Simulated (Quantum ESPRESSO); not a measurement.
ScF3: Hubbard U from linear response under several settings

```
Sc F
1.0
     4.01245    0.00000    0.00000
     0.00000    4.01245    0.00000
     0.00000    0.00000    4.01245
Sc F
1 3
Direct
  0.00000 0.00000 0.00000
  0.00000 0.00000 0.50000
  0.00000 0.50000 0.00000
  0.50000 0.00000 0.00000
```

All runs used Quantum ESPRESSO 7.5; k mesh 4 × 4 × 4; given cell; no spin polarisation; cutoff 1143 eV; occupations smeared at first, fixed for the response.

```tsv
level	potentials	projectors	U typed (eV)	q mesh	with V	state	U computed (eV)
PBE+U	PseudoDojo 0.4.1 SR PBE standard	atomic	3.5	2 × 2 × 2	no	insulator	?
PBEsol+U	PseudoDojo 0.4.1 SR PBEsol standard	ortho-atomic	0.0	2 × 2 × 2	no	insulator	Sc 3.5
```

Question: What stands in the row left open?

Answer: U computed Sc 1.8 eV.

Time and hardware: of two timed runs behind this (inputs of 4 atoms), the shorter needed 5.3 min of wall time and the longer 5.9 min, on one thread of Arm Neoverse V2 or Intel Xeon Platinum 8488C (Sapphire Rapids). The hosts were shared, so the times are rough.
